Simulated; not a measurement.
Space group P6_3/mmc (No. 194). a = 3.347 Å, b = 3.347 Å, c = 5.134 Å, α = 90.00°, β = 90.00°, γ = 120.00°
```json
{"atom": "Co", "site": "2a", "symmetry": "-3m.", "x": "0.0000", "y": "0.0000", "z": "0.0000"}
{"atom": "S", "site": "2c", "symmetry": "-6m2", "x": "0.3333", "y": "0.6667", "z": "0.2500"}
```

Equation of state of this CoS structure (not necessarily the ground state), with shape and atoms relaxed at each volume where symmetry leaves them free. It has no gap at any of these volumes. Theory: DFT PBE, scalar-relativistic, plane waves, PAW.

Cutoff 420 eV; k points 15×15×8 on the computed 4-atom cell (Γ-centred); Gaussian smearing, width 0.10 eV; no spin polarisation.

```
V (Å³/atom) E − E(largest V) (meV/atom) P (GPa)
     10.958                        62.75    28.12
     11.332                         8.01    19.13
     11.705                       -27.51    11.60
     12.079                       -46.88     5.29
     12.453                       -52.71    -0.01
     12.826                       -47.19    -4.45
     13.200                       -32.16    -8.17
     13.698                         0.00   -12.20
```

Fit a third-order Birch–Murnaghan equation to E(V).

V0 = 12.45 Å³/atom, B0 = 162 GPa, B0' = 4.9.

Spin polarisation was left out, and a magnetic state may lie lower.

Wall times with 4 atoms in the input, where recorded: PBE fixed-volume relaxation (7 runs), 25 to 34 s each; PBE cell relaxation, 41 s. They ran on one thread (processor not recorded). Each time covers all that its run computed. The program was a development build.
